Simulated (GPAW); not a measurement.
The system is SnSb (Stistaite).

```
Sb Sn
1.0
     2.15341    1.24327    3.57375
    -2.15341    1.24327    3.57375
     0.00000   -2.48655    3.57375
Sb Sn
1 1
Direct
  0.50000 0.50000 0.50000
  0.00000 0.00000 0.00000
```

```yaml
Program: GPAW 26.7.0
Task: relaxation of cell and atoms
Functional: PBE
Dispersion: D4
Potentials_or_basis: GPAW PAW data sets (gpaw-data 1.2.1)
Cutoff: 600 eV
Basis: pw
k_mesh: 5 × 5 × 5
Occupations: fermi-dirac, width 0.05 eV
Spin: no spin polarisation
```

At the start: pressure -1.2 GPa; volume 28.70 Å³/atom.

Where does the relaxation end?

Over 24 steps the energy falls by 3.2 meV/atom and the volume is 28.09 Å³/atom (-2.1 %); space group Fm-3m (No. 225, to 0.05 Å).

Step by step:
| step | energy change (eV) | largest force (eV/Å) | pressure (GPa) | volume (Å³) |
| --- | --- | --- | --- | --- |
| 1 | 0.0000 | 0.0000 | -1.25 | 57.41 |
| 2 | -0.0015 | 0.0000 | -1.07 | 57.22 |
| 3 | -0.0038 | 0.0000 | -0.73 | 56.86 |
| 4 | -0.0055 | 0.0000 | -0.26 | 56.40 |
| 5 | -0.0059 | 0.0000 | 0.25 | 55.92 |
| 6 | -0.0059 | 0.0000 | 0.24 | 55.93 |
| 7 | -0.0060 | 0.0000 | 0.22 | 55.95 |
| 8 | -0.0060 | 0.0000 | 0.19 | 55.97 |
| 9 | -0.0061 | 0.0000 | 0.16 | 56.01 |
| 10 | -0.0062 | 0.0000 | 0.12 | 56.05 |
| 11 | -0.0062 | 0.0000 | 0.07 | 56.09 |
| 12 | -0.0063 | 0.0000 | 0.03 | 56.13 |
| 13 | -0.0063 | 0.0000 | -0.02 | 56.18 |
| 14 | -0.0064 | 0.0000 | -0.07 | 56.22 |
| 15 | -0.0064 | 0.0000 | -0.10 | 56.25 |
| 16 | -0.0064 | 0.0000 | -0.12 | 56.26 |
| 17 | -0.0064 | 0.0000 | -0.11 | 56.26 |
| 18 | -0.0064 | 0.0000 | -0.07 | 56.22 |
| 19 | -0.0064 | 0.0000 | -0.07 | 56.22 |
| 20 | -0.0064 | 0.0000 | -0.07 | 56.22 |
| 21 | -0.0064 | 0.0000 | -0.06 | 56.21 |
| 22 | -0.0064 | 0.0000 | -0.05 | 56.20 |
| 23 | -0.0064 | 0.0000 | -0.04 | 56.19 |
| 24 | -0.0064 | 0.0000 | -0.03 | 56.18 |

Final structure:
```yaml
crystal:
  lattice:
    - [2.15038, 1.24152, 3.50745]
    - [-2.15038, 1.24152, 3.50745]
    - [0.00000, -2.48304, 3.50745]
  atoms:
    - { symbol: Sb, position: [0.50000, 0.50000, 0.50000] }
    - { symbol: Sn, position: [0.00000, 0.00000, 0.00000] }
```

Caveat: the real-space grid changes only in steps as the cell moves; pairwise dispersion overbinds metals, which lowers pressure and volume.

The PBE+D4 cell relaxation behind this (2 atoms in its input) took 3.3 min (wall time) on one thread of Arm Neoverse V2. The host was shared with other jobs, which can slow a run.
